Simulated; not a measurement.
BaO:

```
Ba O
1.0
     0.00000    2.75000    2.75000
     2.75000    0.00000    2.75000
     2.75000    2.75000    0.00000
Ba O
1 1
Direct
  0.00000 0.00000 0.00000
  0.50000 0.50000 0.50000
```

Base run:

- Program: an electronic-structure code
- Functional: LDA
- Potentials or basis: all-electron LAPW, scalar-relativistic
- Cutoff: 198 eV (chosen from the basis error)
- Basis error allowed: 0.001 eV/atom
- k mesh: 8 × 8 × 8
- Occupations: gaussian, width 0.1 eV
- Spin: no spin polarisation

Its results: band gap on the k mesh 1.83 eV, direct; pressure -2.8 GPa.

Problem. After a change of settings the same cell gave: band gap on the k mesh 2.29 eV, direct; pressure 1.9 GPa. Which change was it?
A. functional from LDA to r2SCAN; occupations from gaussian, width 0.1 eV to fermi-dirac, width 0.05 eV
B. functional from LDA to PBEsol; occupations from gaussian, width 0.1 eV to fermi-dirac, width 0.05 eV
C. occupations from gaussian, width 0.1 eV to fermi-dirac, width 0.05 eV

Solution. A.

Caveats: spin-orbit coupling is left out, which moves the levels of the heavy elements.

Runs at the PBE level aren't shown here.

Time and hardware: 5 timed runs behind this (inputs of 2 atoms) needed 4.8 to 7.7 s of wall time each (median 6 s), on one thread of Arm Neoverse V2 or Intel Xeon 6975P-C (Granite Rapids). For example: PBEsol single point, 4.8 s; r2SCAN band structure, 7.7 s. This isn't a like-for-like benchmark. The hosts were shared, and the program was a development build.
